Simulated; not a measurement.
**FeF$_{3}$: checking an input**

System: FeF$_{3}$, a measured crystal structure (space group Fd-3m); the cell holds 16 atoms. Source: COD entry 1000228; it may be a high-temperature, high-pressure or metastable form.

These are results of an electronic-structure code, DFT, PBE, PAW, plane waves, scalar-relativistic, not measurements.

```yaml
crystal:
  lattice:
    - [0.0, 5.1625, 5.1625]
    - [5.1625, 0.0, 5.1625]
    - [5.1625, 5.1625, 0.0]
  atoms:
    - { symbol: Fe, position: [0.625, 0.625, 0.625], spin: 4.0 }
    - { symbol: Fe, position: [0.125, 0.625, 0.625], spin: -4.0 }
    - { symbol: Fe, position: [0.625, 0.625, 0.125], spin: -4.0 }
    - { symbol: Fe, position: [0.625, 0.125, 0.625], spin: -4.0 }
    - { symbol: F, position: [0.5646, 0.9354, 0.9354] }
    - { symbol: F, position: [0.6854, 0.3146, 0.6854] }
    - { symbol: F, position: [0.9354, 0.5646, 0.5646] }
    - { symbol: F, position: [0.3146, 0.6854, 0.3146] }
    - { symbol: F, position: [0.9354, 0.5646, 0.9354] }
    - { symbol: F, position: [0.6854, 0.6854, 0.3146] }
    - { symbol: F, position: [0.5646, 0.9354, 0.5646] }
    - { symbol: F, position: [0.3146, 0.3146, 0.6854] }
    - { symbol: F, position: [0.6854, 0.3146, 0.3146] }
    - { symbol: F, position: [0.9354, 0.9354, 0.5646] }
    - { symbol: F, position: [0.3146, 0.6854, 0.6854] }
    - { symbol: F, position: [0.5646, 0.5646, 0.9354] }
magnetization:
  spin_polarized: true
hamiltonian:
  xc: pbe
  pseudopotentials: { kind: paw }
basis:
  ecutwfc: 420
kpoints:
  mp_grid: { grid: [3, 3, 3] }
scf:
  occupations: { method: fermi_dirac, width: -0.1 }
  lower_state_search: "off"
output:
  forces: true
  stress: true
```

A semilocal functional without U tends to delocalise d and f electrons, and can give a metal where the real compound is an insulator. Gaps of semilocal functionals run low against measured ones. Only one magnetic start was run, with no search, so the state need not be the lowest.

The run was started with:
```sh
dft run input.yaml --threads 2 --pin off --max-ram 5120MiB --backend cpu --events-out ev --progress --plain --runs-dir out
```

Machine: 2 threads of Arm Neoverse V1, on a shared host.

Does the program run this input?

No, it refuses it: invalid value for `scf.occupations.width`: must be finite and ≥ 0; got -0.1 eV

What has to change?

The fault: negative smearing width. The width has to be positive. Without it the same cell converges in 16 iterations, ferrimagnetic, site moments Fe1 3.78, Fe2 -3.89, Fe3 -3.89, Fe4 -3.89, F5 -0.21, F8 -0.21, F9 -0.21, F12 -0.21, F13 -0.21, F14 -0.21 μB, total -10.00 μB per cell, a gap of 0.38 eV on the k-mesh.
